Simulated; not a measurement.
Runs of the program on SbAs. The structure is trigonal, space group R-3m (No. 166). Conventional cell: a = 4.025 Å, b = 4.025 Å, c = 10.837 Å, α = 90.00°, β = 90.00°, γ = 120.00°. Around Sb (site symmetry -3m) lie 6 As at 2.94 Å. As (site symmetry -3m) has 6 Sb at 2.94 Å as nearest neighbours. Measurements of this composition are mostly on another form, of space group No. 160.

```tsv
task	level	spin	fixed moment (μB)	cell	smearing	points for each segment of the path	gap on the mesh (eV)	pressure (GPa)
single point	PBE	off	-	another cell of the same crystal, with 2 atoms	gaussian 0.02 eV	-	none	-1.3
single point	LDA	off	-	as given	tetrahedron	-	none	-5.2
band structure	RPBE+D4	off	-	as given	gaussian 0.1 eV	14	none	-5.9
single point	PBEsol	off	-	as given	gaussian 0.1 eV	-	none	-4.2
single point	PBE	off	-	as given	gaussian 0.02 eV	-	none	-1.3
electron localisation function	PBEsol	collinear, ferromagnetic start	1	as given	gaussian 0.1 eV	-	-	(a)
single point	PBEsol	off	-	another cell of the same crystal, with 2 atoms	gaussian 0.1 eV	-	none	-4.2
single point	PBE	off	-	as given	gaussian 0.1 eV	-	none	-1.2
```

Alike in all rows: potentials or basis built-in PAW; k mesh 8 × 8 × 8; cutoff (eV) 420.

Q: Estimate the missing entries.

A: (a) -2.4.

Caveats: the PAW data sets come from PBE, with cores solved anew for the run's functional, which leaves a small shift of forces and pressure (some runs); with tetrahedron occupations forces and stress needn't match the slope of the energy (some runs); spin-orbit coupling is left out, which moves the levels of the heavy elements (some runs); pairwise dispersion overbinds metals, which lowers pressure and volume (some runs); the total moment is fixed, so each spin has its own Fermi level (some runs); the thresholds are loose for stress (some runs).

A k mesh can miss the band edges, and the runs leave out spin-orbit coupling on As, Sb.

A gap of «none» marks a metal or a gap under the smearing width.

Time and hardware: 8 timed runs behind this (inputs of 2 atoms) took 3.1 to 13 s of wall time each (median 4.5 s), on one thread of Intel Xeon at 2.3 GHz. Among them: PBE single point (3 runs), 3.1 to 4.6 s each; LDA single point, 4.4 s; PBEsol single point (2 runs), 3.5 to 5.3 s each; RPBE+D4 band structure, 13 s. Launch command: `dft run input.yaml --threads 1 --pin off --max-ram 3584MiB --backend cpu --events-out ev --progress --plain --runs-dir out`. Each time covers all that its run computed. The hosts were shared, so the times are rough. The program was a development build.
